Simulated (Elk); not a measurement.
YN and the effect of the functional

```yaml
crystal:
  lattice:
    - [0.00000, 2.43850, 2.43850]
    - [2.43850, 0.00000, 2.43850]
    - [2.43850, 2.43850, 0.00000]
  atoms:
    - { symbol: Y, position: [0.00000, 0.00000, 0.00000] }
    - { symbol: N, position: [0.50000, 0.50000, 0.50000] }
```

Kept alike: task band structure; k mesh 9 × 9 × 9; occupations fermi-dirac, width 0.05 eV; no spin polarisation. Program: Elk, all-electron APW+lo. The mesh is that of the run's cell of 2 atoms. No spin-orbit coupling.

| functional | band gap (eV) |
| --- | --- |
| LDA | 0.080 |
| PBE | 0.179 |
| PBEsol | 0.097 |

Gaps are the smaller of the mesh's and the band path's.

The band gap runs from 0.080 (LDA) to 0.179 eV (PBE). From PBE: LDA -0.099; PBEsol -0.082.

All three functionals leave YN a semiconductor, but only barely, with PBE giving the widest gap at 0.179 eV and PBEsol falling much nearer to LDA. In the ionic picture, yttrium gives up its three valence electrons to fill the nitrogen 2p shell, so the gap separates mainly N 2p valence states from empty Y 4d states. Its size therefore depends on the p–d energy separation and on the width of both bands, and a small relative shift matters greatly when the edges lie this close. The stronger gradient correction in PBE probably shifts these two sets of states slightly differently.

The near-closure of the gap is at odds with the clearly semiconducting character expected of YN. The likely cause is the missing derivative discontinuity in semilocal Kohn–Sham gaps, a deficiency common to all three functionals. Their mutual closeness is thus no measure of the error in the gap, and the larger PBE value doesn't show that PBE describes the p–d separation better.

Wall-clock times with 2 atoms in the input: LDA band structure, 10 s; PBE band structure, 11 s; PBEsol band structure, 11 s. They ran on 2 threads of Arm Neoverse V2. Launch command: `OMP_NUM_THREADS=2 elk`. The times give a sense of scale, and aren't a controlled comparison. The hosts were shared with other jobs.
